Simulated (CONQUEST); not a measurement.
Crystal: BaH2.

```
Ba H
1.0
     4.46203    0.00000    0.00000
     0.00000    6.05529    0.00000
     0.00000    0.00000    7.72845
Ba H
4 8
Cartesian
  0.0000 1.5138 5.1523
  2.2310 1.5138 1.2881
  0.0000 4.5415 2.5762
  2.2310 4.5415 6.4404
  0.0000 0.0000 0.0000
  2.2310 0.0000 3.8642
  0.0000 3.0276 0.0000
  2.2310 3.0276 3.8642
  0.0000 1.5138 2.5762
  2.2310 1.5138 6.4404
  0.0000 4.5415 5.1523
  2.2310 4.5415 1.2881
```

The cell comes from a database or a generator and needn't be the stable form of this composition.

| Quantity | Value |
| --- | --- |
| Program | CONQUEST 1.3 |
| Task | single point |
| Functional | PBEsol |
| Potentials or basis | PseudoDojo NC PBEsol, DZP, grid cutoff 120 Ha |
| k mesh | 6 × 5 × 4 |
| Occupations | fermi-dirac, width 0.05 eV |
| Spin | no spin polarisation |

On this cell: pressure -1.6 GPa; largest force 0.005 eV/Å; band gap on the k mesh 1.49 eV.

The same run follows on a disturbed copy (atoms moved at random, drawn with an rms of 0.05 Å):

```xyz
12
Lattice="4.4620 0.0000 0.0000 0.0000 6.0553 0.0000 0.0000 0.0000 7.7285" Properties=species:S:1:pos:R:3 pbc="T T T"
Ba    0.0120    1.5349    5.1431
Ba    2.2430    1.5349    1.2789
Ba    0.0060    4.5749    2.5826
Ba    2.2370    4.5749    6.4468
H     2.2151    6.0476    3.8459
H     4.4461    6.0476    7.7101
H     2.2234    3.0274    3.8400
H     4.4544    3.0274    7.7042
H     0.0016    1.5637    2.5802
H     2.2326    1.5637    6.4444
H     2.1710    4.5329    1.2549
H     4.4020    4.5329    5.1191
```

**Question.** What changes?

**Answer.** The energy moves by +1.8 meV/atom; pressure -1.5 GPa; largest force 0.213 eV/Å; band gap on the k mesh 1.48 eV.

Forces on the atoms (eV/Å):
```
Ba  -0.049  0.046  0.039
Ba  -0.049  0.046  0.039
Ba  -0.137 -0.096 -0.108
Ba  -0.137 -0.096 -0.108
H   -0.002  0.040  0.006
H   -0.002  0.040  0.006
H   -0.009  0.025  0.009
H   -0.009  0.025  0.009
H    0.012 -0.027 -0.046
H    0.012 -0.027 -0.046
H    0.188  0.015  0.100
H    0.188  0.015  0.100
```

Stress tensor (GPa, compression positive):
```
-1.80  0.00 -0.12
 0.00 -1.53  0.00
-0.12  0.00 -1.30
```

Caveats: the box holds several primitive cells, so bands are folded and the points are those of the box's own zone; spin-orbit coupling is left out, which moves the levels of the heavy elements; an odd mesh through Γ misses points on the zone boundary, where band edges often lie; the basis of atomic orbitals isn't converged, which shifts pressures, moduli and gaps.

Time and hardware: of two timed runs behind this (PBEsol single point), the shorter took 97 s of wall time and the longer 1.7 min, on one thread of Intel Xeon 6975P-C (Granite Rapids). Launch command: `OMP_NUM_THREADS=1 Conquest`. The hosts were shared, so the times are rough.
